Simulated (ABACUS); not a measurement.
Crystal: VS2.

```
CELL_PARAMETERS angstrom
3.26967 0.00000 0.00000
-1.63483 2.83161 0.00000
0.00000 0.00000 5.93307
ATOMIC_POSITIONS crystal
V 0.00000 0.00000 0.00000
S 0.33333 0.66667 0.23938
S 0.66667 0.33333 0.76062
```

The cell is a database's computed one.

```yaml
Program: ABACUS 3.10.1
Task: single point
Functional: PBE
Potentials_or_basis: PseudoDojo NC SR 0.4.1 PBE standard
Cutoff: 1143 eV
Density_cutoff: 4572 eV
Basis: plane waves
k_mesh: 9 × 9 × 5
Occupations: fermi-dirac, width 0.05 eV
Spin: collinear spin, ferromagnetic start
Starting_moments: "[2.0, 0.0, 0.0] μB"
```

On this cell: pressure -0.4 GPa; largest force 0.150 eV/Å; net moment 0.79 μB per cell; band gap on the k mesh none (metal or under the smearing width).

The same run follows on a disturbed copy (atoms moved at random, drawn with an rms of 0.05 Å):

```
V S
1.0
     3.26967    0.00000    0.00000
    -1.63483    2.83161    0.00000
     0.00000    0.00000    5.93307
V S
1 2
Cartesian
  0.0095 0.0163 0.0315
  0.0447 1.9105 1.4475
  1.6718 0.9809 4.4395
```

What changes?

The energy (extrapolated to zero smearing) moves by +14.5 meV/atom; pressure -3.6 GPa; largest force 0.928 eV/Å; net moment 0.78 μB per cell; band gap on the k mesh none (metal or under the smearing width).

Forces on the atoms (eV/Å):
```
V    0.083  0.024 -0.823
S   -0.092  0.017 -0.104
S    0.008 -0.041  0.927
```

Stress tensor (GPa, compression positive):
```
-3.81  0.19 -0.41
 0.19 -3.84  0.23
-0.41  0.23 -3.21
```

Caveats: this functional lacks dispersion, which binds the layers, so the pressure and a relaxed spacing across them are unreliable (some runs).

Run times: of two timed runs behind this (PBE single point; inputs of 3 atoms), the shorter took 54 s of wall time and the longer 3.5 min, on 4 MPI ranks of Intel Xeon Platinum 8559C (Emerald Rapids). Launch command: `OMP_NUM_THREADS=1 mpirun -np 4 abacus > log`. The hosts were shared, so the times are rough.
